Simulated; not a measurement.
## LiMg: strain energy, fitted

LiMg, Pm-3m, a = 3.431 Å. The structure is a Materials Project entry; whether it is the stable form wasn't checked. The program: PBE, PAW, 420 eV, Γ-centred 12×12×12 mesh on 2 atoms, Gaussian smearing 0.10 eV; no spin polarisation. Series: biaxial strain in the a-b plane, c and atoms relaxed; x is the strain in per cent. y is the free energy over the unstrained cell, V0 = 20.199 Å³/atom.

```
x (%) y (meV/atom)
 -6.0          8.61
 -4.0          4.85
 -2.0          1.39
  0.0          0.00
  2.0          1.27
  4.0          4.53
  6.0             ?
```

Problem. Fit y = c2 x² + c3 x³ to the other rows, turn c2 into a modulus, and predict the missing energy.

Solution. Least squares on the rows shown. y = 0.2764 x² + 0.004881 x³. In eV per unit strain² c2 is 2.764; M is the biaxial modulus (E = M V0 ε²): 2.764 × 160.2 / (20.199) = 22 GPa. With a term in x⁴ added, the coefficient of x² becomes 0.3482, 26 % more, which shows how far this figure hangs on the form. At x = 6.0 the fit asked for gives 11.00 meV/atom. The run gave 11.88 meV/atom, so the fit is 0.88 meV/atom too low, 7.4 % of the span of the series, against an rms of 0.40 meV/atom on the fitted rows. The row lies outside the fitted range. With a term in x⁴ added, a fit to the same known rows predicts 7.51 meV/atom, further off still.

Wall times with 2 atoms in the input, where recorded: PBE single point, 1.1 s; PBE cell relaxation (6 runs), 10 to 17 s each. They ran on one thread (processor not recorded). This isn't a like-for-like benchmark. The program was a development build.
